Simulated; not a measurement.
Relaxation: MnSO4

Launch command:

```bash
dft run input.yaml --threads 2 --pin off --max-ram 4096MiB --backend cpu --events-out ev --progress --plain --runs-dir out
```

The input file (plane waves):

```yaml
crystal:
  lattice:
    - [2.60843537, 3.98471065, 0.0]
    - [2.60843537, -3.98471065, 0.0]
    - [0.0, 0.0, -6.7828234]
  atoms:
    - { symbol: S, position: [0.35, 0.65, 0.75] }
    - { symbol: S, position: [0.65, 0.35, 0.25] }
    - { symbol: O, position: [0.25, 0.75, 0.942] }
    - { symbol: O, position: [0.75, 0.25, 0.442] }
    - { symbol: O, position: [0.75, 0.25, 0.058] }
    - { symbol: O, position: [0.25, 0.75, 0.558] }
    - { symbol: Mn, position: [0.0, 0.0, 0.0], spin: 4.5 }
    - { symbol: Mn, position: [0.0, 0.0, 0.5], spin: -4.5 }
    - { symbol: O, position: [0.719, 0.781, 0.75] }
    - { symbol: O, position: [0.281, 0.219, 0.25] }
    - { symbol: O, position: [0.781, 0.719, 0.25] }
    - { symbol: O, position: [0.219, 0.281, 0.75] }
kpoints:
  mp_grid: { grid: [4, 4, 3], shift: [0, 0, 0] }
magnetization:
  spin_polarized: true
scf:
  occupations: { method: cold, width: 0.0169 }
  lower_state_search: "off"
hamiltonian:
  pseudopotentials: { kind: paw }
  xc: pbe
  hubbard:
    projectors: all-electron-ortho-atomic
    sites: [{ species: Mn, l: d, u_eff: 4.58 }]
basis:
  ecutwfc: 420
  fft_grid_basis: typed
relax:
  max_steps: 80
output:
  forces: true
  stress: true
  eigenvalues: true
  bader: true
  populations: true
  elf: true
  write_potential: true
  volumetric_format: npy
  dos:
    e_range: [-12, 8]
    de: 0.05
    projected: { site_lists: { Mn: [Mn], O: [O], S: [S] } }
  write_density: true
checkpoint:
  read: saved_state
```

Origin of the cell: a database entry, scaled a little.

The saved state is a converged single point of the same cell, with its larger moments on Mn7 up, Mn8 down.

Excerpt of the output:

```
SCF iter   1: F=—  HF=-14135.220598 eV  Δρ=7.81e-3  dr2=2.09e-2  dr2_m=4.09e-4  M=0.000 μB ∫|m|=9.739 μB
SCF iter   2: F=—  HF=-14135.394373 eV  S|Δr|=    0.00e0  Δρ=5.53e-3  dr2=1.04e-2  dr2_m=1.76e-4  M=0.000 μB ∫|m|=9.739 μB
SCF iter   3: F=—  HF=-14135.617076 eV  S|Δr|=    0.00e0  Δρ=2.37e-4  dr2=7.94e-5  dr2_m=7.13e-6  M=0.000 μB ∫|m|=9.741 μB
SCF iter   4: F=—  HF=-14135.617400 eV  S|Δr|=    0.00e0  Δρ=1.48e-4  dr2=3.40e-5  dr2_m=2.70e-6  M=0.000 μB ∫|m|=9.741 μB
SCF iter   5: F=—  HF=-14135.617559 eV  S|Δr|=    0.00e0  Δρ=4.67e-5  dr2=4.63e-6  dr2_m=9.32e-7  M=0.000 μB ∫|m|=9.741 μB
SCF iter   6: F=—  HF=-14135.617579 eV  S|Δr|=    0.00e0  Δρ=1.44e-5  dr2=1.45e-6  dr2_m=6.55e-8  M=0.000 μB ∫|m|=9.741 μB
SCF iter   7: F=—  HF=-14135.617581 eV  S|Δr|=    0.00e0  Δρ=1.07e-5  dr2=5.47e-7  dr2_m=2.80e-8  M=0.000 μB ∫|m|=9.741 μB
SCF iter   8: F=-14135.617582 eV  HF=-14135.617582 eV  S|Δr|=    0.00e0  Δρ=6.14e-6  dr2=7.67e-8  dr2_m=1.35e-8  M=0.000 μB ∫|m|=9.741 μB
relax step   1: F+E_penalty+E_count = -14135.617582 eV  Δ(F+E_penalty+E_count) = +0.000e0 eV  max|allowed force component| = 3.304e0 eV/Å  Δτ_max = 0.0000 Å  (8 SCF iters, accepted)
relax step   2: F+E_penalty+E_count = -14136.531562 eV  Δ(F+E_penalty+E_count) = -9.140e-1 eV  max|allowed force component| = 2.155e0 eV/Å  Δτ_max = 0.0529 Å  (5 SCF iters, dr2 threshold 1.00e-4 eV, accepted)
relax step   3: F+E_penalty+E_count = -14137.014105 eV  Δ(F+E_penalty+E_count) = -4.825e-1 eV  max|allowed force component| = 7.431e-1 eV/Å  Δτ_max = 0.0741 Å  (6 SCF iters, dr2 threshold 1.00e-4 eV, accepted)
relax step   4: F+E_penalty+E_count = -14137.012955 eV  Δ(F+E_penalty+E_count) = +1.150e-3 eV  max|allowed force component| = 1.251e0 eV/Å  Δτ_max = 0.0287 Å  (5 SCF iters, dr2 threshold 6.56e-5 eV, rejected (line search))
relax step   5: F+E_penalty+E_count = -14137.052968 eV  Δ(F+E_penalty+E_count) = -3.886e-2 eV  max|allowed force component| = 7.490e-2 eV/Å  Δτ_max = 0.0143 Å  (7 SCF iters, accepted)
relax step   6: F+E_penalty+E_count = -14137.053360 eV  Δ(F+E_penalty+E_count) = -3.919e-4 eV  max|allowed force component| = 4.968e-3 eV/Å  Δτ_max = 0.0020 Å  (4 SCF iters, dr2 threshold 3.51e-7 eV, accepted)
relax step   7: F+E_penalty+E_count = -14137.053360 eV  Δ(F+E_penalty+E_count) = -4.874e-8 eV  max|allowed force component| = 4.972e-3 eV/Å  Δτ_max = 0.0000 Å  (3 SCF iters, accepted)
SCF 7 converged in 3 iterations: F = -14137.053360 eV  dr2 = 1.31e-8
SCF converged after 3 iterations
Stability not checked: this state was not tested for a lower state beside it, because cold or Methfessel-Paxton smearing, or corrected tetrahedra, fill the levels in a way that the test cannot read (fill_not_monotonic; […]
Magnetization: 0.0000 μB (45.0000 up, 45.0000 down)
Absolute magnetization: 9.8076 μB (∫|ρ↑−ρ↓|, with the PAW one-centre terms)
Spin contamination: 5.0025 ħ² per cell (⟨S²⟩ above its minimum at these occupations)
Per-site moments (μB) at R_I (Å): [(-9.286e-10, 0.605707), (-9.286e-10, 0.605707), (0.008050, 0.605707), (-0.008050, 0.605707), (0.008050, 0.605707), (-0.008050, 0.605707), (4.249362, 0.88213 […]
Free energy (F): -14137.053360 eV
Harris-Foulkes:  -14137.053360 eV  (|F-HF|=1.34e-9)
Internal energy: -14137.053360 eV  (E = F + TS)
E sigma→0 (E₀):  -14137.053360 eV
Fermi energy:    8.320168 eV
--- Per-component energies (eV) ---
  E_band       = -887.238014
  E_kinetic    = 2249.071921
  E_local      = -8616.837072  (includes V_loc(G=0)·N_el)
  E_nonlocal   = 949.707515
  E_hartree    = 3346.675087
  E_xc         = -1007.500525
  E_vxc        = -1213.827057  (∫ρ·V_xc dr)
  E_hubbard    = 0.963458  (on-site DFT+U / exact-exchange correction)
  E_vhub       = -21.776798  (the Hubbard potential's part of the band-sum identity)
  E_paw        = -5088.839101  (= ΣΔE_a)
  E_vpaw       = -926.950856  (= ΣTr[D̂ρ^β])
  E_aug_tail   = 0.019826  (compensation charges beyond the density's cutoff)
  E_ewald      = -5970.314470
  E_smearing   = -0.000000  (= −TS)
  Σ components = -14137.053360   (vs F -14137.053360, Δ=0.00e0)
--- Forces (eV/Å), atoms counted from 1 ---
  atom   1  S      0.000000     0.004972    -0.000006
  atom   2  S      0.000000    -0.004972     0.000006
  atom   3  O      0.000000     0.000105    -0.001261
  atom   4  O      0.000000    -0.000121    -0.001246
  atom   5  O      0.000000    -0.000105     0.001261
  atom   6  O      0.000000     0.000121     0.001246
  atom   7  Mn     0.000000     0.000000     0.000000
  atom   8  Mn     0.000000     0.000000     0.000000
  atom   9  O     -0.001123    -0.001721     0.000005
  atom  10  O      0.001123     0.001721    -0.000005
  atom  11  O     -0.001123     0.001721    -0.000005
  atom  12  O      0.001123    -0.001721     0.000005
  max |Σ_I F_I| component: 0.00e0 eV/Å
--- Stress (GPa, compression-positive) ---
        7.955511       0.000000       0.000000
        0.000000       5.775804       0.000042
        0.000000       0.000042       6.003531
  P = ⅓ Tr σ = 6.5783 GPa (65.783 kbar)
Occupation matrices written to <dir>
--- Relaxed structure (7 steps of the walk, 6 accepted, 0 SCFs on fresh bases) ---
  F+E_penalty+E_count = -14137.053360 eV   max|allowed force component| = 4.972e-3 eV/Å
  atoms:
    - { symbol: S, position: [0.360818, 0.639182, 0.750000] }
    - { symbol: S, position: [0.639182, 0.360818, 0.250000] }
    - { symbol: O, position: [0.262181, 0.737819, 0.932852] }
    - { symbol: O, position: [0.737818, 0.262182, 0.432852] }
    - { symbol: O, position: [0.737819, 0.262181, 0.067148] }
    - { symbol: O, position: [0.262182, 0.737818, 0.567148] }
    - { symbol: Mn, position: [-2.550e-19, -1.190e-19, 0.0] }
    - { symbol: Mn, position: [-2.550e-19, -1.190e-19, 0.500000] }
    - { symbol: O, position: [0.706046, 0.760504, 0.750000] }
    - { symbol: O, position: [0.293954, 0.239496, 0.250000] }
    - { symbol: O, position: [0.760504, 0.706046, 0.250000] }
    - { symbol: O, position: [0.239496, 0.293954, 0.750000] }
--- Löwdin populations: 12 sites ---
  site symbol       q [e]    m [muB]
     0      S      3.5055    -0.0000
     1      S      3.5055    -0.0000
     2      O      6.8000     0.0191
     3      O      6.8000    -0.0191
     4      O      6.8000     0.0191
     5      O      6.8000    -0.0191
     6     Mn     13.5814     4.7886
     7     Mn     13.5814    -4.7886
     8      O      6.8492    -0.0000
     9      O      6.8492    -0.0000
    10      O      6.8492    -0.0000
    11      O      6.8492    -0.0000
  spilling = 0.013660 (of n_electrons = 90.000000)
--- Bader charges: 12 sites ---
  site symbol  charge [e]  shift [e]    m [muB]
     0      S      3.8969     0.0253     0.0000
     1      S      3.8970     0.0253     0.0000
     2      O     -1.3715     0.0059     0.0413
     3      O     -1.3714     0.0059    -0.0413
     4      O     -1.3715     0.0059     0.0413
     5      O     -1.3714     0.0059    -0.0413
     6     Mn      1.6188     0.0001     4.6838
     7     Mn      1.6188     0.0001    -4.6838
     8      O     -1.3864     0.0068     0.0000
     9      O     -1.3864     0.0068     0.0000
    10      O     -1.3864     0.0068     0.0000
    11      O     -1.3864     0.0068     0.0000
  estimated error of the sums over rays = 3.5e-4 e
```

Before:

Space group Cmcm (No. 63); the run's cell has a = 4.763 Å, b = 4.763 Å, c = 6.783 Å, α = 90.00°, β = 90.00°, γ = 113.58°. Shortest distances: O–S 1.53 Å, Mn–O 2.03 Å, O–O 2.54 Å, Mn–S 3.26 Å, Mn–Mn 3.39 Å.

After:

Space group Cmcm (No. 63); the run's cell has a = 4.763 Å, b = 4.763 Å, c = 6.783 Å, α = 90.00°, β = 90.00°, γ = 113.58°. Shortest distances: O–S 1.47 Å, Mn–O 2.14 Å, O–O 2.42 Å, Mn–S 3.30 Å, Mn–Mn 3.39 Å.

| Property | Result |
| --- | --- |
| Free energy lowered by | 119.6 meV/atom |
| Final pressure | 6.58 GPa |
| Relaxation steps listed | 7 |
| Gap on the mesh | 4.67 eV |
| Site moments at the end (small spheres, which read low) | Mn7 +4.2, Mn8 -4.2 μB |
| Total moment | 0.00 μB |

Caveats: the SCF threshold is looser than advised for a stress; the database entry stands far from equilibrium and may be faulty; the magnetic state was chosen at the start cell and may not be the lowest after relaxing; the relaxation held the start's symmetry, so the end may be a saddle point.

The run took 71 s on 2 threads of Intel(R) Xeon(R) 6975P-C (Granite Rapids), with other jobs on the host, peak memory 0.73 GiB, from a saved density.
